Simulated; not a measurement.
A crystal relaxed with r2SCAN has space group Imma (No. 74) and a = 6.045 Å, b = 6.216 Å, c = 8.597 Å.

```csv
atom,site,x,y,z
Xx,4e,0.5000,0.7500,0.3629
Xx,4c,0.7500,0.2500,0.2500
Sn,4b,0.5000,0.0000,0.0000
O,8i,0.7666,0.2500,0.4963
O,8h,0.5000,0.9820,0.7643
```

r2SCAN gives an indirect gap of 3.46 eV, from S to Γ; the least direct gap is 3.47 eV at Γ. Least and direct gap differ so little that the kind isn't settled. With HSE06 the gap is 4.48 eV and direct, at Γ. The PBE gap is direct at Γ: 2.85 eV. Meshes: r2SCAN 6×6×6, HSE06 4×4×4, PBE 6×6×6. r2SCAN's ε∞ is 3.1, 3.4 and 3.3 along x, y and z.

Task: Which element is Xx?
A. Mg
B. Ba
C. Be
D. Zn

Result: A. Xx is Mg: Mg2SnO4 (Imma) from a database of computed structures. Mg has 4 O at 1.99–2.02 Å; Mg has 6 O at 2.09–2.12 Å; Sn has 6 O at 2.03–2.10 Å; O has 2 Mg at 2.02–2.12 Å and 2 Sn at 2.10 Å; O has 3 Mg at 1.99–2.09 Å and 1 Sn at 2.03 Å.

No spin polarisation and no zero-point or thermal motion.

Spin-orbit coupling is left out, which matters wherever the heavy atoms make up the band edges.

The meshes of the hybrids are coarse, so their gaps aren't converged to the digits shown.

For a response run the program warns that the ground state's bands aren't all converged, so ε∞ carries an extra error.

Cost: 7 timed runs behind this (inputs of 14 atoms) needed 12 s to 3.3 min of wall time each (median 33 s), on one NVIDIA H100 GPU, with 2 threads of AMD EPYC 7R13 (Zen 3). Of these: PBE band structure, 12 s; r2SCAN single point, 14 s; r2SCAN relaxation, 33 s; HSE06 single point, 1.8 min. The times give a sense of scale, and aren't a controlled comparison. The hosts were shared, and the program was a development build.
